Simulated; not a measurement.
A plane-wave DFT run (scalar-relativistic PAW potentials unless the input names others): input and command.

```yaml
crystal:
  lattice:
    - [0.0, 1.850936124, 1.850936124]
    - [1.850936124, 0.0, 1.850936124]
    - [1.850936124, 1.850936124, 0.0]
  atoms:
    - { symbol: Co, position: [0.0, 0.0, 0.0], spin: 1.3 }
    - { symbol: H, position: [0.5, 0.5, 0.5] }
basis:
  ecutwfc: 420
kpoints:
  mp_grid: { grid: [26, 26, 26] }
hamiltonian:
  xc: pbe
scf:
  occupations: { method: gaussian, width: 0.1 }
  mixing: { preconditioner: kerker_dos }
output:
  forces: true
  eigenvalues: true
  stress: true
magnetization:
  spin_polarized: true
```

```bash
dft run input.yaml --threads 1 --pin off --max-ram 2560MiB --backend cpu --events-out ev --progress --plain --runs-dir out
```

Abridged log:
```
Basis set: ecut = 420 eV, 259 PW (Γ), exchange–correlation on 36×36×36 points (8 copies of the dense FFT grid, shifted against one another)
Bands: 14, of which v1, the nominal top of the filled ones, is band 9 counted from 1 (8 counted from 0)
Symmetry: 48 space group operations
k-points: 511 of 17576
SCF iter   1: F=—  HF=-5141.157116 eV  |F-HF|=—  |Δ(HF+E_count)|=         —  Δρ=1.15e-1 (↑2.21e-2 ↓1.15e-1) dr2=1.41e0  dr2_m=2.94e-1  M=1.412 μB ∫|m|=1.506 μB  β_m=0.30  ethr=3.10e-3  ⟨swp⟩=4.3  Hψ=65774  notcnv=0
Mixer restart at iter 1: flushing history
SCF iter   2: F=—  HF=-5140.962945 eV  |F-HF|=—  |Δ(HF+E_count)|=   1.94e-1  Δρ=5.82e-2 (↑2.29e-2 ↓5.82e-2) dr2=2.57e-1  dr2_m=1.58e-1  M=1.401 μB ∫|m|=1.507 μB  β_m=0.44  ethr=3.10e-3  ⟨swp⟩=2.1  Hψ=27218  notcnv=0  defer=533
SCF iter   3: F=—  HF=-5141.568220 eV  |F-HF|=—  |Δ(HF+E_count)|=   6.05e-1  Δρ=1.83e-2 (↑1.83e-2 ↓9.59e-3) dr2=4.00e-2  dr2_m=5.54e-3  M=1.324 μB ∫|m|=1.449 μB  β_m=0.55  ethr=1.43e-3  ⟨swp⟩=2.0  Hψ=18570  notcnv=0  defer=537
SCF iter   4: F=—  HF=-5141.851707 eV  |F-HF|=—  |Δ(HF+E_count)|=   2.83e-1  Δρ=2.03e-2 (↑1.29e-2 ↓2.03e-2) dr2=7.32e-2  dr2_m=3.07e-3  M=1.259 μB ∫|m|=1.392 μB  β_m=0.78  ethr=2.22e-4  ⟨swp⟩=2.0  Hψ=25260  notcnv=0  defer=544
SCF iter   5: F=—  HF=-5141.954993 eV  |F-HF|=—  |Δ(HF+E_count)|=   1.03e-1  Δρ=5.73e-3 (↑5.73e-3 ↓5.19e-3) dr2=1.19e-2  dr2_m=5.14e-5  M=1.205 μB ∫|m|=1.338 μB  β_m=0.89  ethr=2.22e-4  ⟨swp⟩=2.0  Hψ=28053  notcnv=0  defer=563
SCF iter   6: F=—  HF=-5141.959300 eV  |F-HF|=—  |Δ(HF+E_count)|=   4.31e-3  Δρ=2.77e-3 (↑2.77e-3 ↓1.15e-3) dr2=3.99e-4  dr2_m=2.82e-4  M=1.197 μB ∫|m|=1.332 μB  β_m=0.94  ethr=6.61e-5  ⟨swp⟩=2.3  Hψ=26237  notcnv=0  defer=478
SCF iter   7: F=—  HF=-5141.959254 eV  |F-HF|=—  |Δ(HF+E_count)|=   4.53e-5  Δρ=9.17e-4 (↑9.17e-4 ↓4.12e-4) dr2=1.01e-4  dr2_m=1.49e-5  M=1.196 μB ∫|m|=1.331 μB  β_m=0.97  ethr=2.22e-6  ⟨swp⟩=2.2  Hψ=20197  notcnv=0  defer=476
SCF iter   8: F=—  HF=-5141.959245 eV  |F-HF|=—  |Δ(HF+E_count)|=   9.07e-6  Δρ=3.73e-4 (↑1.74e-4 ↓3.73e-4) dr2=2.31e-5  dr2_m=1.75e-6  M=1.195 μB ∫|m|=1.330 μB  β_m=0.99  ethr=5.61e-7  ⟨swp⟩=1.4  Hψ=16060  notcnv=0  defer=476
SCF iter   9: F=—  HF=-5141.959245 eV  |F-HF|=—  |Δ(HF+E_count)|=   1.10e-7  Δρ=8.29e-5 (↑5.01e-5 ↓8.29e-5) dr2=1.42e-6  dr2_m=4.13e-8  M=1.195 μB ∫|m|=1.330 μB  β_m=0.99  ethr=1.28e-7  ⟨swp⟩=2.0  Hψ=18944  notcnv=0  defer=476
SCF iter  10: F=—  HF=-5141.959245 eV  |F-HF|=—  |Δ(HF+E_count)|=   1.34e-7  Δρ=9.20e-6 (↑9.20e-6 ↓6.60e-6) dr2=1.79e-8  dr2_m=8.24e-10  M=1.195 μB ∫|m|=1.330 μB  β_m=1.00  ethr=7.90e-9  ⟨swp⟩=2.0  Hψ=21420  notcnv=0  defer=476
SCF iter  11: F=-5141.959245 eV  HF=-5141.959245 eV  |F-HF|=2.82e-9  |Δ(HF+E_count)|=   2.33e-9  Δρ=4.30e-6 (↑2.10e-6 ↓4.30e-6) dr2=3.05e-9  dr2_m=1.84e-10  M=1.195 μB ∫|m|=1.330 μB  ethr=9.95e-11  ⟨swp⟩=3.8  Hψ=47799  notcnv=0
SCF 1 converged in 11 iterations: F = -5141.959245 eV  dr2 = 3.05e-9
the search or the solves at the SCF's close seem to have found levels that the self-consistency loop had missed (the run counts 1). By its estimate they hold under 1e-12 electrons; where the run keeps them, the occupations were computed again with them
SCF converged after 11 iterations
Magnetization: 1.1952 μB (9.5976 up, 8.4024 down)
Absolute magnetization: 1.3304 μB (∫|ρ↑−ρ↓|, with the PAW one-centre terms)
Spin contamination: 0.0157 ħ² per cell (⟨S²⟩ above its minimum at these occupations)
Per-site moments (μB) at R_I (Å): [(1.18915219, 0.76351115115), (-0.02173103, 0.76351115115)]
Free energy (F): -5141.959245 eV
Harris-Foulkes:  -5141.959245 eV  (|F-HF|=2.82e-9)
Internal energy: -5141.952995 eV  (E = F + TS)
E sigma→0 (E₀):  -5141.956120 eV
Entropy (-TS):   -0.006250 eV (-3.125 meV/atom)
Fermi energy:    17.525811 eV
--- Forces (eV/Å), atoms counted from 1 ---
  atom   1  Co     0.00000000     0.00000000     0.00000000
  atom   2  H      0.00000000     0.00000000     0.00000000
--- Stress (GPa, compression-positive) ---
        0.050088       0.000000       0.000000
        0.000000       0.050088       0.000000
        0.000000       0.000000       0.050088
  P = ⅓ Tr σ = 0.0501 GPa (0.501 kbar)
```

Apart from outputs, empty bands and the relaxation, which only the reference makes, the input differs from a reference run on usual settings in scf.mixing.preconditioner: not typed → "kerker_dos". The reference, at the same geometry, ended its own course with pressure 0.05 GPa, largest force 0.000 eV/Å, no gap on the mesh. This run converged in 11 SCF iterations with an energy at zero smearing within 0.01 meV/atom of the reference's, pressure 0.05 GPa, largest force 0.000 eV/Å, no gap on the mesh.

Time: 9.9 s on 1 thread of Intel(R) Xeon(R) 6975P-C (Granite Rapids), on a shared host, peak memory 0.48 GiB.